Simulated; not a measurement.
**Several inputs for AlSeBr7**

Cell: a structure deposited in the COD whose atoms were relaxed with PBE, the cell held.

```
CELL_PARAMETERS angstrom
6.70700 0.00000 0.00000
0.00000 6.63900 0.00000
-2.77611 0.00000 14.00756
ATOMIC_POSITIONS crystal
Al 0.69902 0.00094 0.83682
Al 0.69902 0.99906 0.33682
Se 0.99641 0.59634 0.99672
Se 0.99641 0.40366 0.49672
Br 0.26155 0.40144 0.95497
Br 0.26155 0.59856 0.45497
Br 0.47857 0.85229 0.70942
Br 0.47857 0.14771 0.20942
Br 0.66547 0.34734 0.82777
Br 0.66547 0.65266 0.32777
Br 0.87990 0.38584 0.10770
Br 0.87990 0.61416 0.60770
Br 0.63038 0.88014 0.98070
Br 0.63038 0.11986 0.48070
Br 0.19671 0.82485 0.10441
Br 0.19671 0.17515 0.60441
Br 0.02728 0.89292 0.83159
Br 0.02728 0.10708 0.33159
```

Atoms are numbered from 1 in the order listed; like atoms form one site, named after its first atom.

Reference run. Level of theory: DFT, PBE, plane waves and PAW, scalar-relativistic, 420 eV cutoff, Γ-centred 4×4×2 k-points, Fermi–Dirac smearing 0.02 eV.

It gives V_zz (10²¹ V/m²) Br15 86.6 (η 0.00), Se -17.13 (η 0.29), Al -0.43 (η 0.91), among others. Each of these runs changes the input as listed (caps on SCF iterations aside):

A. basis.ecutwfc: not typed → 18.4 Ry
B. basis.ecutwfc: not typed → 25.7 Ry

Problem. How does each run end, and how far do the gradients move?

Solution. 

```tsv
run	Br15 V_zz (η)	Se V_zz (η)	Al V_zz (η)	largest change of a gradient tensor, all atoms	note
A	86.8 (0.00)	-17.23 (0.29)	-0.44 (0.89)	0.21	converged; cutoff below the recommended one
B	86.6 (0.00)	-17.12 (0.29)	-0.43 (0.90)	0.02	converged; cutoff below the recommended one
```

Run A moves them most, on Br9 (V_zz from 27.9 to 27.7).

Run times: 3 timed runs behind this (inputs of 18 atoms) took 50 s to 6.8 min of wall time each, on one thread of Arm Neoverse V2. Launch command: `dft run input.yaml --threads 1 --pin off --max-ram 3072MiB --backend cpu --events-out ev --progress --plain --runs-dir out`. The hosts were shared, and the program was a development build.
